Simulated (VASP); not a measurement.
Here is a VASP 6.6.1 calculation.

INCAR

```
SYSTEM = AlGaN2
  PREC = Accurate
  ENCUT = 600
  EDIFF = 1E-7
  ISMEAR = 0
  SIGMA = 0.02
  LREAL = .FALSE.
  LASPH = .TRUE.
  NELM = 100
  ALGO = Fast
  ISIF = 3
  LWAVE = .FALSE.
  LCHARG = .FALSE.
  GGA = PE
  IBRION = 2
  NSW = 100
  EDIFFG = -0.01
```

The input KPOINTS:

```
regular mesh
0
G
  9 9 6
  0 0 0
```

Contents of POSCAR:

```
AlGaN2
1.0
    3.1712625819      0.0000000000      0.0000000000
   -1.5856312909      2.7463939580      0.0000000000
    0.0000000000      0.0000000000      5.1398661694
Al Ga N
1 1 2
Direct
    0.0000000000      0.0000000000      0.9992738163
    0.6666666667      0.3333333333      0.4972622620
    0.6666666667      0.3333333333      0.1116579469
    0.0000000000      0.0000000000      0.6282059647
```

Potentials or basis: VASP PAW PBE potentials, release 64 (Al, Ga_d, N).

Launch:

```bash
$ cat potpaw_PBE.64/Al/POTCAR potpaw_PBE.64/Ga_d/POTCAR potpaw_PBE.64/N/POTCAR > POTCAR
$ mpirun -np 1 vasp_std > vasp.out
```

(1) What does it give for the band gap on the k mesh?

## Answers

(1) 2.70 eV, direct.

Timing: the PBE cell relaxation behind this (4 atoms in its input) took 79 s of wall time on one MPI rank of Intel Xeon Platinum 8488C (Sapphire Rapids). The host was shared with other jobs.
